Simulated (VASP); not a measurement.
**SnS: relaxation of cell and atoms with LDA**

SnS:

```xyz
2
Lattice="0.0000 2.8475 2.8475 2.8475 0.0000 2.8475 2.8475 2.8475 0.0000" Properties=species:S:1:pos:R:3 pbc="T T T"
Sn    2.8475    2.8475    2.8475
S     0.0000    0.0000    0.0000
```

Measurements of this composition are mostly on another form, of space group No. 62.

* Program: VASP 6.6.1
* Task: relaxation of cell and atoms
* Functional: LDA
* Potentials or basis: VASP PAW LDA potentials, release 64 (Sn_d, S)
* Cutoff: 520 eV
* k mesh: 10 × 10 × 10
* Occupations: gaussian, width 0.02 eV
* Spin: no spin polarisation
* Further INCAR settings: ALGO = Normal; EDIFF = 1e-07; IBRION = 2; EDIFFG = -0.002; NSW = 80; ISIF = 3

The relaxed volume is 23.09 Å³/atom. The relaxed cell is a = 4.027 Å, b = 4.027 Å, c = 4.027 Å, α = 60.00°, β = 60.00°, γ = 60.00°, the space group after relaxing (to 0.05 Å) is Fm-3m (No. 225) and the energy gained by relaxing is 0.0 meV/atom. The ionic steps are 3. The pressure after relaxing is 0.0 GPa. The band gap on the k mesh is 0.47 eV, direct.

Final structure:
```
Sn S
1.0
     0.00000    2.84740    2.84740
     2.84740    0.00000    2.84740
     2.84740    2.84740    0.00000
Sn S
1 1
Direct
  0.50000 0.50000 0.50000
  0.00000 0.00000 0.00000
```

Levels at points of the mesh, in eV from the valence-band top:
| k point | band 8 | band 9 | band 10 | band 11 | band 12 | band 13 |
| --- | --- | --- | --- | --- | --- | --- |
| (0.00, 0.00, 0.00) | -2.66 | -2.66 | -2.66 | 5.03 | 5.03 | 5.03 |
| (0.50, 0.00, 0.00) | -2.42 | -2.42 | -0.06 | 0.92 | 1.39 | 1.39 |
| (0.50, 0.50, 0.00) | -5.89 | -4.17 | -4.17 | 2.83 | 5.75 | 5.75 |

Run time: 34 s on 1 thread of Intel(R) Xeon(R) 6975P-C (Granite Rapids), on a shared host, peak memory 0.16 GiB.

Caveat: spin-orbit coupling is left out, which moves the levels of the heavy elements. A k mesh can miss the band edges.
